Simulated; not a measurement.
# SnO: ¹¹⁹Sn Mössbauer parameters

Cell: a COD entry, its atoms then relaxed with PBE in this cell.

```xyz
8
Lattice="2.5000 -2.8600 0.0000 2.5000 2.8600 0.0000 0.0000 0.0000 11.1200" Properties=species:S:1:pos:R:3 pbc="T T T"
Sn    0.0000   -0.0004   -0.1577
Sn    0.0000    0.0004    5.4023
Sn    2.5000    0.0018    3.0154
Sn    2.5000   -0.0018    8.5754
O     3.7495   -1.4295    4.2090
O     1.2505    1.4295    9.7690
O     1.2505   -1.4295    4.2090
O     3.7495    1.4295    9.7690
```

Sites (sets of like atoms) are named by element and the number of their first atom in this list.

All values are calculated (DFT, PBE, plane waves and PAW, scalar-relativistic, 420 eV cutoff, Γ-centred 12×12×5 k-points, Fermi–Dirac smearing 0.05 eV), not measured.

Isomer shifts (against SnO₂) follow from the electron density at the nucleus, δ = α(ρ − ρ₀), with α = 0.099 mm s⁻¹ a₀³ and ρ₀ = 183191.44 a₀⁻³ from a line fitted to 8 measured compounds at this level of theory (rms miss 0.12 mm/s). ΔE_Q = ½eQV_zz(1 + η²/3)^½ with Q = -0.132 b for the 23.9 keV state.

(1) Where do the absorption lines lie?

## Answers

(1) Sn (4 atoms a cell): δ = 2.80, |ΔE_Q| = 1.55 mm/s, a doublet at 2.02 and 3.58 mm/s.

At this cell the PBE pressure is 2.1 GPa (principal stresses up to 13 GPa in size), so it isn't the equilibrium cell of PBE. The entry's cell may itself be off. Without spin–orbit coupling (the program notes it for Sn) the gradients can shift by some per cent, and by up to a factor of two, as the program warns. The database positions were far from equilibrium, so the relaxed structure may not be the compound's real one.

The relaxation (6 steps) took 4.4 min of wall time (4.4 min of CPU time) and 1.1 GiB at its peak, on 1 thread of Intel Xeon 6975P-C (Granite Rapids) (x86_64; 16 cores open to the job, memory cap 3.0 GiB, no GPU), a shared host with a load of 0.5 a core.
